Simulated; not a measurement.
# LuAs (Fm-3m): equation of state

Aim: the bulk modulus of LuAs (Fm-3m) from energies at several volumes around the relaxed one.

Program: an electronic-structure code. Level of theory: DFT r²SCAN, scalar-relativistic, plane waves, PAW. These are calculated values, not measurements.

### 1 The structure to begin with

It takes space group Fm-3m (No. 225, cubic). The conventional cell has a = 5.676 Å, b = 5.676 Å, c = 5.676 Å, α = 90.00°, β = 90.00°, γ = 90.00°. Lu (site symmetry m-3m) is surrounded by 6 As at 2.84 Å. Around As (site symmetry m-3m) lie 6 Lu at 2.84 Å.

As a file:

```xyz
2
Lattice="0.0000 2.8382 2.8382 2.8382 0.0000 2.8382 2.8382 2.8382 0.0000" Properties=species:S:1:pos:R:3 pbc="T T T"
Lu    2.8382    2.8382    2.8382
As    0.0000    0.0000    0.0000
```

This cell comes from an earlier session at r²SCAN: 22.864 Å³/atom at 0.00 GPa, on a 10×10×10 mesh.

Volume factors to run: 0.980, 1.020, 0.960, 1.040.

### 2 At 0.980 of the relaxed volume

The input, input.yaml:

```yaml
crystal:
  lattice:
    - [0.0, 2.8191948813, 2.8191948813]
    - [2.8191948813, 0.0, 2.8191948813]
    - [2.8191948813, 2.8191948813, 0.0]
  atoms:
    - { symbol: Lu, position: [0.5, 0.5, 0.5] }
    - { symbol: As, position: [0.0, 0.0, 0.0] }
basis:
  ecutwfc: 500
  ecutrho_ratio: 4
kpoints:
  mp_grid: { grid: [10, 10, 10] }
hamiltonian:
  xc: r2scan
scf:
  occupations: { method: gaussian, width: 0.05 }
output:
  forces: true
  stress: true
  eigenvalues: true
```

Launch:

```console
> dft run input.yaml --threads 1 --pin off --max-ram 2560MiB --backend cpu --events-out ev --progress --plain --runs-dir out
```

The runs that follow: Scaling the volume by 1.020; At 0.960 of the relaxed volume; Scaling the volume by 1.040.

Q: Predict the outcome of this session. Wanted: V0; B0; B0′; scatter of the fit.

As calculated:

```
          quantity           value
                V0  22.863 Å³/atom
                B0          87 GPa
               B0′             3.9
scatter of the fit  0.001 meV/atom
```

**Reading.** A third-order Birch–Murnaghan fit puts the minimum at 22.86 Å³/atom with a bulk modulus of 87 GPa. One per cent of compression takes about 0.87 GPa. These are values at 0 K without zero-point motion. Spin–orbit coupling, which splits the 4f levels, is left out.

Cost: 5 of the runs behind this (r2SCAN single point; inputs of 2 atoms) took 3.9 to 23 s of wall time each (median 4.7 s), on one thread of Intel Xeon 6975P-C (Granite Rapids). The hosts were shared, and the program was a development build.
